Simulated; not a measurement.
The system is MnSe.

```
CELL_PARAMETERS angstrom
0.00000 2.91000 2.91000
2.91000 0.00000 2.91000
2.91000 2.91000 0.00000
ATOMIC_POSITIONS crystal
Se 0.75000 0.75000 0.75000
Mn 0.00000 0.00000 0.00000
```

Base run:

```yaml
Program: an electronic-structure code
Functional: PBEsol
Potentials_or_basis: all-electron LAPW, scalar-relativistic
Cutoff: 285 eV
Density_cutoff: 1142 eV
Basis_error_allowed: 0.001 eV/atom
k_mesh: 8 × 8 × 8
Occupations: fermi-dirac, width 0.05 eV
Spin: collinear spin, ferromagnetic start
Starting_moments: "[0.0, 4.0] μB"
```

Its results: pressure -0.3 GPa; net moment 4.87 μB per cell; site moments Se +0.10; Mn +4.35 μB.

Q: The run is repeated on the same cell with these changes: functional from PBEsol to LDA. What comes out?

A: Pressure -3.2 GPa; net moment 4.79 μB per cell; site moments Se +0.11; Mn +4.27 μB.

LDA binds more tightly than PBEsol, so the same cell stands under less pressure.

Caveats: a cell with one magnetic atom can't hold antiferromagnetic order, which such compounds often take.

Not every run made on this cell is shown here.

Wall times with 2 atoms in the input: PBEsol single point, 22 s on 2 threads of Intel Xeon Platinum 8259CL (Skylake/Cascade Lake); LDA band structure, 26 s on 2 threads of Arm Neoverse V1. The times give a sense of scale, and aren't a controlled comparison. The hosts were shared with other jobs. The program was a development build.
